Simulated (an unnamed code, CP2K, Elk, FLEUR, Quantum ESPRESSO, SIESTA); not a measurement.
# MoS2: programs and potentials compared

```
Mo S
1.0
     3.18454    0.00000    0.00000
    -1.59227    2.75789    0.00000
     0.00000    0.00000   21.67053
Mo S
2 4
Cartesian
  0.0000 1.8386 18.4451
  1.5923 0.9193 3.2254
  1.5923 0.9193 16.8949
  0.0000 1.8386 1.6741
  1.5923 0.9193 19.9965
  0.0000 1.8386 4.7756
```

Measurements of this composition are mostly on another form, of space group No. 194.

The cell holds a layer with vacuum beside it, so values per volume hang on the cell's height.

Alike in all runs: task band structure; functional LDA; k mesh 10 × 10 × 2; occupations fermi-dirac, width 0.05 eV; no spin polarisation; no spin-orbit coupling. LDA stands for any of its common fits. Gaps are the smaller of the mesh's and the band path's.

```tsv
program and potentials	plane-wave cutoff (eV)	notes	band gap (eV)	largest force (eV/Å)
FLEUR, all-electron, FLAPW	-	-	1.23	-
SIESTA, files PseudoDojo sr-lda-0.4.1-standard, DZP (energy shift 0.003 Ry; two zetas on semicore shells)	-	atomic basis	1.23	0.124
Elk, all-electron APW+lo	-	-	1.23	0.312
unnamed code, all-electron LAPW, scalar-relativistic	-	-	1.23	0.375
Quantum ESPRESSO, GBRV 1.5 LDA	612	-	?	?
CP2K, GTH_POTENTIALS Mo GTH-PADE-q14, S GTH-PADE-q6; TZVP-MOLOPT-PBE-GTH basis	-	atomic basis	1.24	0.053
```

Estimate from the other rows what the run with Quantum ESPRESSO, GBRV 1.5 LDA gave.

Band gap 1.23 eV; largest force 0.376 eV/Å. The other rows, which needn't bracket it: band gap 1.23 to 1.24; largest force 0.053 to 0.375.

Time and hardware: 6 timed runs behind this (inputs of 6 atoms), on 1 to 8 threads or MPI ranks of Arm Neoverse V1 or Intel Xeon 6975P-C (Granite Rapids). Among them: LDA band structure in the unnamed code, 48 s on 4 threads. The times give a sense of scale. The hosts were shared, so the times are rough. The unnamed code was a development build. The version of Quantum ESPRESSO was 7.5.
